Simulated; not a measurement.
SbAs: what symmetry allows forces and stress to be

```
Sb As
1.0
     2.02476    1.07014    3.41001
    -2.02476    1.07014    3.41001
     0.00000   -2.49692    3.52474
Sb As
1 1
Direct
  0.50745 0.49255 0.50000
  0.99255 0.00745 0.00000
```

All numbers below come from DFT PBE, scalar-relativistic, plane waves, PAW.

Cutoff 420 eV; k points 12×12×10 on the computed 2-atom cell (Γ-centred); Gaussian smearing, width 0.10 eV; no spin polarisation.

This distorted cell has space group C2, with 2 operations.

**Question.** Without a calculation: in which directions can each atom feel a force?

**Answer.** A force must be left unchanged by every operation that keeps its atom in place, so it lies in the space that those operations leave fixed. Atoms that the group maps onto each other feel forces of one size.
```csv
atom,site symmetry,operations at the site,equivalent to atom,allowed force (Cartesian)
Sb1,2,2,1,"along (1.00, 0.00, 0.00)"
As2,2,2,2,"along (1.00, 0.00, 0.00)"
```

That leaves 2 independent force components of 6, tied by 1 condition that the forces sum to zero, so 1 remains. A relaxation in this cell that keeps the symmetry moves the atoms in these directions alone.

**Question.** And the stress tensor?

**Answer.** It must be invariant under the point group, which leaves 4 independent components: xz, xy vanish.

**Question.** Do the computed values obey this?

**Answer.** Yes. Forces (eV/Å):
```
Sb1  0.156  0.000  0.000
As2 -0.156  0.000  0.000
```

Stress (GPa, compression positive, xx yy zz yz xz xy): -0.20 2.32 -0.47 3.45 0.00 0.00. The program imposes the same operations on density, forces and stress, so this confirms the analysis and is no independent test of the calculation.

The PBE single point behind this (2 atoms in its input) took 17 s of wall time on one thread (processor not recorded). The command was `dft run input.yaml --threads 1 --pin off --max-ram 1331MiB --backend cpu --events-out ev --progress --plain --runs-dir out`. The program was a development build.
